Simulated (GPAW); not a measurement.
Crystal: Te.

```
Te
1.0
     2.30590    1.33131    1.69095
    -2.30590    1.33131    1.69095
     0.00000   -2.66263    1.69095
Te
1
Direct
  0.50000 0.50000 0.50000
```

This isn't the form of Te at room conditions, which is trigonal, of chains.

```yaml
Program: GPAW 26.7.0
Task: relaxation of cell and atoms
Functional: revPBE
Potentials_or_basis: the program's PAW data sets (release 1.2.1) made for this functional
Cutoff: 600 eV
Basis: pw
k_mesh: 9 × 9 × 9
Occupations: fermi-dirac, width 0.05 eV
Spin: no spin polarisation
```

At the start: pressure 3.1 GPa; volume 31.15 Å³/atom.

Task: How do energy, volume and symmetry change on relaxing?

Result: Over 8 steps the energy falls by 21.9 meV/atom and the volume is 33.32 Å³/atom (+7.0 %); space group R-3m (No. 166, to 0.05 Å).

The path:
| step | energy change (eV) | largest force (eV/Å) | pressure (GPa) | volume (Å³) |
| --- | --- | --- | --- | --- |
| 1 | 0.0000 | 0.0000 | 3.14 | 31.15 |
| 2 | -0.0123 | 0.0000 | 1.64 | 31.97 |
| 3 | -0.0180 | 0.0000 | 0.10 | 32.97 |
| 4 | -0.0184 | 0.0000 | -0.05 | 33.09 |
| 5 | -0.0198 | 0.0000 | -0.43 | 33.43 |
| 6 | -0.0209 | 0.0000 | -0.59 | 33.62 |
| 7 | -0.0216 | 0.0000 | -0.42 | 33.55 |
| 8 | -0.0219 | 0.0000 | -0.08 | 33.32 |

Final structure:
```cif
data_structure
_symmetry_space_group_name_H-M 'P 1'
_symmetry_Int_Tables_number 1
_cell_length_a 3.2188
_cell_length_b 3.2188
_cell_length_c 3.2188
_cell_angle_alpha 91.311
_cell_angle_beta 91.311
_cell_angle_gamma 91.311
_cell_volume 33.32
loop_
_atom_site_label
_atom_site_type_symbol
_atom_site_fract_x
_atom_site_fract_y
_atom_site_fract_z
_atom_site_occupancy
Te1 Te 0.50000 0.50000 0.50000 1
```

Caveat: the real-space grid changes only in steps as the cell moves.

The revPBE cell relaxation behind this took 66 s of wall time on one thread of Arm Neoverse V2. The host was shared, so the time is rough.
